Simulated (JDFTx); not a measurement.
ScS:

```
Sc S
1.0
     0.00000    2.58300    2.58300
     2.58300    0.00000    2.58300
     2.58300    2.58300    0.00000
Sc S
1 1
Cartesian
  2.5830 2.5830 2.5830
  0.0000 0.0000 0.0000
```

```yaml
Program: JDFTx 1.7.0 (patched build)
Task: single point
Functional: PBE
Potentials_or_basis: PseudoDojo-SR-PBE-0.5-standard with smoothed tails
Cutoff: 1061 eV
Density_cutoff: 8490 eV
k_mesh: 9 × 9 × 9
Occupations: fermi-dirac, width 0.05 eV
Spin: no spin polarisation
```

On this cell: pressure 3.1 GPa; largest force zero by symmetry; band gap on the k mesh none (metal or under the smearing width).

The same run follows on a disturbed copy (atoms moved at random, drawn with an rms of 0.05 Å):

```
CELL_PARAMETERS angstrom
0.00000 2.58300 2.58300
2.58300 0.00000 2.58300
2.58300 2.58300 0.00000
ATOMIC_POSITIONS crystal
Sc 0.49778 0.50233 0.51503
S 0.99759 0.00678 0.99349
```

Task: What does the disturbed cell give?

Result: The energy (extrapolated to zero smearing) moves by +9.4 meV/atom; pressure 3.3 GPa; largest force 0.519 eV/Å; band gap on the k mesh none (metal or under the smearing width).

Forces on the atoms (eV/Å):
```
Sc  -0.316 -0.404  0.078
S    0.316  0.404 -0.078
```

Stress tensor (GPa, compression positive):
```
 3.39 -0.07  0.02
-0.07  3.63  0.02
 0.02  0.02  3.02
```

Time and hardware: of two timed runs behind this (PBE single point; inputs of 2 atoms), the shorter needed 79 s of wall time and the longer 11 min, on one thread of Arm Neoverse V1 or Arm Neoverse V2. Launch command: `jdftx -c 1 -i ScS.in -o ScS.out`. The hosts were shared with other jobs, which can slow a run.
